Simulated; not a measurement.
## PbF4: single point with PBE

Crystal: PbF4.

```xyz
5
Lattice="-2.1235 2.1235 4.0150 2.1235 -2.1235 4.0150 2.1235 2.1235 -4.0150" Properties=species:S:1:pos:R:3 pbc="T T T"
Pb    0.0000    0.0000    0.0000
F     2.1235    0.0000    0.0000
F     0.0000    2.1235    0.0000
F     0.0000    0.0000    6.0626
F     0.0000    0.0000    1.9673
```

```yaml
Program: an electronic-structure code
Task: single point
Functional: PBE
Potentials_or_basis: built-in PAW
Cutoff: "420 eV (not typed: the program's choice for these potentials)"
k_mesh: 9 × 9 × 9
Occupations: fermi-dirac, width 0.05 eV
Spin: no spin polarisation
```

| Quantity | Value |
| --- | --- |
| Pressure | 7.5 GPa |
| Largest force | 0.549 eV/Å |
| Band gap on the k mesh | 2.22 eV, indirect (least direct gap 2.44 eV) |

Forces on the atoms (eV/Å):
```
Pb   0.000  0.000  0.000
F    0.000  0.000  0.000
F    0.000  0.000  0.000
F    0.000  0.000 -0.549
F    0.000  0.000  0.549
```

Stress tensor (GPa, compression positive):
```
7.83 0.00 0.00
0.00 7.83 0.00
0.00 0.00 6.94
```

Levels at points of the mesh, in eV from the valence-band top:
```csv
k point,band 18,band 19,band 20,band 21,band 22,band 23,band 24,band 25
"(0.00, 0.00, 0.00)",-0.89,-0.85,-0.22,-0.22,2.22,11.24,12.33,12.33
```

Run time: 3 s on 2 threads of Intel(R) Xeon(R) Processor @ 2.70GHz (shared host), peak memory 0.44 GiB.

Caveat: odd divisions of the mesh miss points on the zone boundary, where band edges often lie, so the gap on the mesh can be too wide; the pressure holds a Pulay correction of +0.6 GPa for the finite cutoff; spin-orbit coupling is left out, which as a rule narrows the gap of such compounds by several tenths of an eV. A k mesh can miss the band edges.
